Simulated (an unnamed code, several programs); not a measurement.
A 6-atom cell of Mg2ZnO3 (P-3m1) from a materials database, relaxed with r2SCAN in the unnamed code (plane waves, PAW): it is trigonal, P-3m1 (No. 164); conventional cell a = 2.991 Å, c = 7.306 Å, 9.44 Å³ an atom. Mg has 6 O at 2.10–2.11 Å; Zn has 6 O at 2.13 Å; O has 3 Mg at 2.10 Å and 3 Zn at 2.13 Å; O has 6 Mg at 2.11 Å. The cell was then scaled with its shape and fractional coordinates held, which makes it stiffer than a relaxed compression. The values are computed, spin-unpolarised, and not measurements.

```tsv
V (Å³/atom)	E (meV/atom)
8.869	20.72
9.435	0.00
9.718	4.40
10.001	16.77
```

Task: Pass a cubic E = c₀ + c₁u + c₂u² + c₃u³, with u = V − 9.506 Å³, through these points.

Result: c₀ = 0.28, c₁ = +7.967, c₂ = 56.316, c₃ = -10.3132 (meV and Å³).

Task: Where is the minimum, and what bulk modulus follows?

Result: dE/du = 0 at u = -0.069, so V₀ = 9.44 Å³. B = V₀ d²E/dV² = 9.44 × (2c₂ + 6c₃u) = 9.44 × 116.928 = 1103 meV/Å³, and 1 meV/Å³ is 0.16022 GPa: 177 GPa. A third-order Birch-Murnaghan fit to all five points gives 9.44 Å³ and 175 GPa.

Task: Predict the energy and the pressure at the withheld volume, 9.152 Å³.

Result: With u = -0.354: E ≈ 4.97 meV and P = −dE/dV ≈ +5.73 GPa. The run gives 4.91 meV and, from its stress, +5.70 GPa.

Time and hardware: 5 of the runs behind this (r2SCAN single point; inputs of 6 atoms) needed 4.1 to 4.5 s of wall time each (median 4.2 s), on 2 threads of Arm Neoverse V2. Launch command: `dft run input.yaml --threads 2 --pin off --max-ram 3686MiB --backend cpu --events-out ev --progress --plain --runs-dir out`. The hosts were shared, so the times are rough. The unnamed code was a development build.
